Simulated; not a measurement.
TePd:

```xyz
4
Lattice="4.1521 0.0000 0.0000 -2.0760 3.5958 0.0000 0.0000 0.0000 5.6719" Properties=species:S:1:pos:R:3 pbc="T T T"
Te    2.0761    1.1986    4.2539
Te    0.0000    2.3972    1.4180
Pd    0.0000    0.0000    2.8359
Pd    0.0000    0.0000    0.0000
```

Base run:

```yaml
Program: an electronic-structure code
Functional: LDA
Potentials_or_basis: built-in PAW
Cutoff: "420 eV (not typed: the program's choice for these potentials)"
k_mesh: 5 × 5 × 4
Occupations: fermi-dirac, width 0.05 eV
Spin: spin-orbit coupling, no magnetisation
```

Its results: band gap on the k mesh none (metal or under the smearing width); pressure -3.6 GPa.

Q: The run is repeated on the same cell with these changes: functional from LDA to PBE. What comes out?

A: Band gap on the k mesh none (metal or under the smearing width); pressure 4.5 GPa.

PBE binds less tightly than LDA, so the same cell stands under more pressure.

Caveats: the PAW data sets come from PBE, with cores solved anew for the run's functional, which leaves a small shift of forces and pressure (some runs).

Wall-clock times with 4 atoms in the input: LDA band structure with spin-orbit coupling, 36 s; PBE band structure with spin-orbit coupling, 36 s. They ran on 2 threads of AMD EPYC 9R45 (Zen 5). This isn't a like-for-like benchmark. The hosts were shared, so the times are rough. The program was a development build.
